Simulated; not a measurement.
A run of the program is set up as follows.

The input input.yaml:

```yaml
crystal:
  lattice:
    - [3.0964153688, 0.0, 0.0]
    - [0.0, 2.97732247, 0.0]
    - [0.0, 0.0, 2.97732247]
  atoms:
    - { symbol: Rh, position: [0.5, 0.5, 0.5] }
    - { symbol: Al, position: [0.0, 0.0, 0.0] }
hamiltonian:
  xc: pbe
  pseudopotentials: { kind: paw }
kpoints:
  mp_grid: { grid: [9, 9, 9] }
scf:
  occupations: { method: fermi_dirac, width: 0.05 }
output:
  forces: true
  stress: true
  eigenvalues: true
relax:
  f_tol: 0.01
  max_steps: 40
```

Potentials or basis: built-in PAW.

Run with:

```sh
$ dft run input.yaml --threads 2 --pin off --max-ram 5632MiB --backend cpu --events-out ev --progress --plain --runs-dir out
```

What does it give for the band gap on the k mesh?

None (metal or under the smearing width).

Stress tensor (GPa, compression positive):
```
-6.47  0.00  0.00
 0.00 -0.85  0.00
 0.00  0.00 -0.85
```

Caveat: the relaxation stopped at its first step, so nothing moved; the thresholds are loose for stress.

Cost: the PBE relaxation behind this (2 atoms in its input) took 0.97 s of wall time on 2 threads of Arm Neoverse V2, with a peak memory of 0.3 GiB. The host was shared, so the time is rough. The program was a development build.
